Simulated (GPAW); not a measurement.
Runs of GPAW 26.7.0 on AlP. Symmetry: F-43m, No. 216, cubic system. Conventional cell: a = 5.451 Å, b = 5.451 Å, c = 5.451 Å, α = 90.00°, β = 90.00°, γ = 90.00°. P (site symmetry -43m) is surrounded by 4 Al at 2.36 Å. Around Al (site symmetry -43m) lie 4 P at 2.36 Å. 

```csv
task,level,potentials or basis,cell,k mesh,cutoff (eV),smearing,maxiter,response ecut,response k mesh,response bands,kernels,mesh quality,gap on the mesh (eV),pressure (GPa)
electron localisation function,AM05,"PAW data sets generated in the run's folder for this functional, pw",as given,5 × 5 × 5,510,fermi-dirac 0.01 eV,150,-,-,-,-,coarse,(a),1.5
dielectric tensor,LDA,"the program's PAW data sets (release 1.2.1) made for this functional, pw",as given,7 × 7 × 7,450,fermi-dirac 0.001 eV,150,80 eV,21 × 21 × 21,24,"["RPA", "LR0.1", "Bootstrap"]",not flagged,1.57,-
single point,LDA,"the program's PAW data sets (release 1.2.1) made for this functional, pw",as given,7 × 7 × 7,450,fermi-dirac 0.05 eV,120,-,-,-,-,not flagged,1.57,-0.7
Born charges,AM05,"PAW data sets generated in the run's folder for this functional, pw",relaxed,5 × 5 × 5,510,fermi-dirac 0.01 eV,150,-,-,-,-,coarse,1.76,0.0
```

Alike in all rows: no spin polarisation.

Task: Fill in the values left out.

Result: (a) 1.73.

Caveats: an odd mesh through Γ misses points on the zone boundary, where band edges often lie; the cutoff is short for stress and forces, so pressures can be off by a GPa or more (some runs); the long-wavelength limit can be off by a per cent or two (some runs); the LO-TO splitting is left out (some runs).

Cost: 4 timed runs behind this (inputs of 2 atoms) took 3.3 s to 2.1 min of wall time each, on one thread of AMD EPYC 7B13 (Zen 3) or Arm Neoverse V2. Of these: LDA single point, 3.3 s. The hosts were shared with other jobs.
